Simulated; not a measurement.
Method: DFT PBE, scalar-relativistic, plane waves, PAW. All cells share a 420 eV cutoff and Γ-centred k meshes spaced at most about 0.3 Å⁻¹ (about 0.25 or finer for metals, 2π included). No spin polarisation.

Temperature and zero-point effects are left out.

Problem. Which of these relaxed structures of Al₂Cu is the lowest in energy?
A.

Space group P-3m1 (No. 164). a = 2.787 Å, b = 2.787 Å, c = 13.240 Å, α = 90.00°, β = 90.00°, γ = 120.00°
```json
{"atom": "Al", "site": "2d", "symmetry": "3m.", "x": "0.3333", "y": "0.6667", "z": "0.2281"}
{"atom": "Al", "site": "2d", "symmetry": "3m.", "x": "0.3333", "y": "0.6667", "z": "0.5921"}
{"atom": "Cu", "site": "2d", "symmetry": "3m.", "x": "0.3333", "y": "0.6667", "z": "0.9240"}
```

B.

Space group P6_3/mmc (No. 194). a = 2.879 Å, b = 2.879 Å, c = 12.366 Å, α = 90.00°, β = 90.00°, γ = 120.00°
```tsv
atom	site	symmetry	x	y	z
Al	4f	3m.	0.3333	0.6667	0.4080
Cu	2b	-6m2	0.0000	0.0000	0.2500
```

Solution. B. The other, A, lies 97 meV/atom higher. Counting all near atoms (those within 1.25 times the shortest distance at each site; a plus sign parts nearer from farther groups): B has Al 12, Cu 6+6; A has Al 12, Cu 12. Both come from invented guesses. The lowest form computed isn't among them: it has the fluorite type, space group Fm-3m (No. 225), 16.1 Å³/atom, is reached from a Materials Project cell (its symmetry changed) and lies 82 meV/atom below the best shown.

Cells relaxed within their symmetry can be saddle points. Some structure types and database cells were kept out of the candidates from the start, so a known form may be missing.
